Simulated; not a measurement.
Crystal: TiNi.

```
Ni Ti
1.0
     2.98807    0.00000    0.00000
     0.00000    2.98807    0.00000
     0.00000    0.00000    2.98807
Ni Ti
1 1
Cartesian
  0.0000 0.0000 0.0000
  1.4940 1.4940 1.4940
```

The cell comes from a database or a generator and needn't be the stable form of this composition.

```yaml
Program: an electronic-structure code
Task: relaxation of cell and atoms
Functional: HSEsol
Potentials_or_basis: built-in PAW
Cutoff: "420 eV (not typed: the program's choice for these potentials)"
k_mesh: 5 × 5 × 5
Occupations: fermi-dirac, width 0.05 eV
Spin: collinear spin, ferromagnetic start
Starting_moments: "[1.0, 1.0] μB"
```

At the start: volume 13.34 Å³/atom.

Question: Where does the relaxation end?

Answer: It ends after 4 steps and the volume is 12.96 Å³/atom (-2.8 %); space group Pm-3m (No. 221, to 0.05 Å); moment 0.00 μB per cell.

Step by step:
| step | energy change (eV) | largest force (eV/Å) | volume (Å³) |
| --- | --- | --- | --- |
| 1 | 0.0000 | 0.0000 | 26.68 |
| 2 | -0.0131 | 0.0000 | 25.89 |
| 3 | -0.0130 | 0.0000 | 25.93 |
| 4 | -0.0122 | 0.0000 | 25.93 |

Final structure:
```
CELL_PARAMETERS angstrom
2.95967 0.00000 0.00000
0.00000 2.95967 0.00000
0.00000 0.00000 2.95967
ATOMIC_POSITIONS crystal
Ni 0.00000 0.00000 0.00000
Ti 0.50000 0.50000 0.50000
```

Caveat: the k mesh is coarse (spacing up to 0.42 Å⁻¹), so the values aren't converged, least of all with exact exchange; the magnetic or orbital state may not be the lowest; the plane-wave basis is chosen anew once the cell has moved, so the energies of steps on either side of that aren't comparable; the PAW data sets come from PBE, with cores solved anew for the run's functional, which leaves a small shift of forces and pressure; the starting moments weren't kept.

Timing: the HSEsol cell relaxation behind this (2 atoms in its input) took 87 s of wall time on 2 threads of Intel Xeon Platinum 8375C (Ice Lake), with a peak memory of 0.89 GiB. The command was `dft run input.yaml --threads 2 --pin off --max-ram 5632MiB --backend cpu --events-out ev --progress --plain --runs-dir out`. The host was shared, so the time is rough. The program was a development build.
